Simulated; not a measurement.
## Band structure of LaCu2

```
La Cu
1.0
     4.34600    0.00000    0.00000
    -2.17300    3.76375    0.00000
     0.00000    0.00000    3.80700
La Cu
1 2
Cartesian
  0.0000 0.0000 0.0000
  0.0000 2.5092 1.9035
  2.1730 1.2546 1.9035
```

Atoms are numbered in the order listed.

The geometry is COD entry 2310318, unchecked; take it as a test cell.

No spin–orbit coupling, which matters for the heavy atoms here.

Level of theory: DFT, LDA, all-electron LAPW, scalar-relativistic.

Sampling and basis: a Γ-centred 11×11×11 k mesh, Fermi–Dirac smearing of 0.05 eV, basis error target 1 meV/atom, no spin polarisation.

Points in fractions of the reciprocal vectors of this cell: Γ (0, 0, 0), M (0.5, 0, 0), K (0.333, 0.333, 0), A (0, 0, 0.5), L (0.5, 0, 0.5), H (0.333, 0.333, 0.5). The path runs Γ–M–K–Γ–A–L–H–A–L. Energies are in eV from the Fermi level; (×n) counts levels within 4 meV of each other, which need not be degenerate by symmetry.

Question: List the levels at L between -14 and 2 eV.

Answer: -4.72, -3.72, -3.52, -3.49, -3.31, -2.79, -2.69, -2.62, -2.54, -2.33, -2.00, -0.90, -0.68, -0.53, 1.09, 1.85, 1.94.

Question: List the levels at Γ between -14 and 2 eV.

Answer: -6.40, -3.85, -3.24 (×2), -3.20 (×2), -3.02 (×2), -2.80, -2.66 (×2), 0.21 (×2), 0.54, 1.54, 1.71, 1.92 (×2).

Question: List the levels at K between -14 and 2 eV.

Answer: -3.97, -3.87 (×2), -3.26, -3.17 (×2), -3.10 (×2), -2.40, -2.01, -1.80 (×2), -1.61, 1.64, 1.77 (×2), 1.81 (×2).

Question: What is the band gap?

Answer: none: with an odd electron count and no spin polarisation the bands can't all be full, a metal in this set-up (in compounds, spin order or a distortion in a larger cell can open a gap).

Run time: the run behind this (3 atoms in its input) took 65 s on one thread of Intel Xeon 6975P-C (Granite Rapids), with a peak memory of 0.74 GiB. The command was `dft run input.yaml --threads 1 --pin off --max-ram 4096MiB --backend cpu --events-out ev --progress --plain --runs-dir out`. The host was shared with other jobs. The program was a development build.
